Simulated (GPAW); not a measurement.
Ba3PbO: energy against volume and a worked fit

```xyz
5
Lattice="5.4590 0.0000 0.0000 0.0000 5.4590 0.0000 0.0000 0.0000 5.4590" Properties=species:S:1:pos:R:3 pbc="T T T"
Pb    0.0000    0.0000    0.0000
Ba    2.7295    2.7295    0.0000
Ba    2.7295    0.0000    2.7295
Ba    0.0000    2.7295    2.7295
O     2.7295    2.7295    2.7295
```

The cell was scaled at fixed shape and fractions and run with GPAW, PAW data sets generated for this functional, cutoff 800 eV; PBEsol, k mesh 5 × 5 × 5 on the cell of 5 atoms, fermi-dirac occupations of 0.05 eV, no spin polarisation, no spin-orbit coupling. Energies are those that the program minimises, any entropy of the smearing included. For a metal such a mesh isn't converged to the digits shown.

```tsv
V (Å³/atom)	energy over the lowest row (meV/atom)
30.5842	10.255
31.2349	3.234
31.8857	0.000
32.5364	0.217
33.1871	?
33.8378	9.591
34.4886	18.075
```

Problem. Fit the third-order Birch-Murnaghan form, give V0, B0 and B′, and predict the energy left open.

Solution. With y = (V0/V)^(2/3), E = E0 + (9 V0 B0/16) [(y - 1)³ B′ + (y - 1)² (6 - 4y)]. Least squares through the rows shown give V0 = 32.1631 Å³/atom, E0 = -0.296 meV, B0 = 39.80 GPa (1 eV/Å³ = 160.218 GPa) and B′ = 4.49, with a largest miss of 0.020 meV. At V = 33.1871 the form with these constants gives 3.528 meV; the run gave 3.494 meV an atom.

The PBEsol equation of state behind this (5 atoms in its input) needed 6.7 min of wall time on one thread of Arm Neoverse V2. The host was shared with other jobs.
